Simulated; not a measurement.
## Debugging a calculation of ZrS

Someone meant to compute ZrS with PBEsol, plane waves and PAW and wrote this input.

```yaml
crystal:
  lattice:
    - [0.0, 1.389089625, 1.389089625]
    - [1.389089625, 0.0, 1.389089625]
    - [1.389089625, 1.389089625, 0.0]
  atoms:
    - { symbol: Zr, position: [0.0, 0.0, 0.0] }
    - { symbol: S, position: [0.5, 0.5, 0.5] }
basis:
  ecutwfc: 420
kpoints:
  mp_grid: { grid: [14, 14, 14] }
hamiltonian:
  xc: pbesol
scf:
  occupations: { method: gaussian, width: 0.1 }
  max_iter: 97
output:
  forces: true
  stress: true
  eigenvalues: true
```

Command:

```bash
dft run input.yaml --threads 1 --pin off --max-ram 2560MiB --backend cpu --events-out ev --progress --plain --runs-dir out
```

The program printed (HF is the Harris–Foulkes energy, dr2 the density residual in eV):

```text
Bands: 13, of which v1, the nominal top of the filled ones, is band 9 counted from 1 (8 counted from 0)
Symmetry: 48 space group operations
Space group: Fm-3m (ITA 225), of the structure as read, at distance tolerance 1.8e-5 Å
k-points: 104 of 2744
PAW frozen core: Zr, regenerated for the run's functional, and the local potential with it (the file was generated under x = pbe(κ = 0.804, μ = 0.2195), c = pbe(β = 0.0667))
PAW frozen core: S, regenerated for the run's functional, and the local potential with it (the file was generated under x = pbe(κ = 0.804, μ = 0.2195), c = pbe(β = 0.0667))
Initial density: superposition of atomic densities, corrected by the library's trained network
SCF iter   1: HF=-4857.026255 eV  Δρ=2.62e0  dr2=7.87e1
SCF iter   2: HF=-4836.253243 eV  Δρ=3.93e-1  dr2=3.30e0
automatic band count: the SCF goes on with 17 bands, as 13 were too few: the levels above may hold too much charge
SCF iter   3: HF=-4834.580302 eV  Δρ=1.27e-1  dr2=3.73e-1
SCF iter   4: HF=-4834.450147 eV  Δρ=2.59e-2  dr2=1.05e-2
SCF iter   5: HF=-4834.449593 eV  Δρ=2.62e-3  dr2=1.03e-4
SCF iter   6: HF=-4834.449681 eV  Δρ=1.80e-4  dr2=5.99e-7
SCF iter   7: HF=-4834.449688 eV  Δρ=1.41e-5  dr2=4.28e-9
SCF iter   8: F=-4834.449688 eV  HF=-4834.449688 eV  Δρ=7.21e-7  dr2=4.62e-12
SCF 1 converged in 8 iterations: F = -4834.449688 eV  dr2 = 4.62e-12
SCF converged after 8 iterations
Free energy (F): -4834.449688 eV
E sigma→0 (E₀):  -4834.448208 eV
Entropy (-TS):   -0.002959 eV (-1.480 meV/atom)
Fermi energy:    92.461305 eV
--- Forces (eV/Å), atoms counted from 1 ---
  atom   1  Zr    -0.00000000    -0.00000000    -0.00000000
  atom   2  S      0.00000000    -0.00000000     0.00000000
--- Stress (GPa, compression-positive) ---
     9523.505345      -0.000000      -0.000000
        0.000000    9523.505345       0.000000
       -0.000000      -0.000000    9523.505345
  P = ⅓ Tr σ = 9523.5053 GPa (95235.053 kbar)
```

Question: Which fault does the input hold?
A. Starting moments without spin polarisation
B. Lattice vectors converted from bohr twice
C. A smearing wider than the gap allows
D. One k-point for a metal
E. A cutoff far under the potentials' need

Answer: B. Every length is 0.529 of its true value, so the cell is crushed to 15 % of its volume. The cure is the vectors in angstrom.

Mended input, as a difference (which also takes the iteration limit of the reference run):

```diff
 crystal:
   lattice:
-    - [0.0, 1.389089625, 1.389089625]
-    - [1.389089625, 0.0, 1.389089625]
-    - [1.389089625, 1.389089625, 0.0]
+    - [0.0, 2.625, 2.625]
+    - [2.625, 0.0, 2.625]
+    - [2.625, 2.625, 0.0]
 scf:
-  max_iter: 97
```

With the mended input the run converges and gives a pressure of -6.43 GPa, no gap. The faulty run's energy lay 91.06 eV per atom higher.

Time of the mended run: 5.9 s on 1 thread of Arm Neoverse V1, with other jobs on the host, peak memory 0.34 GiB.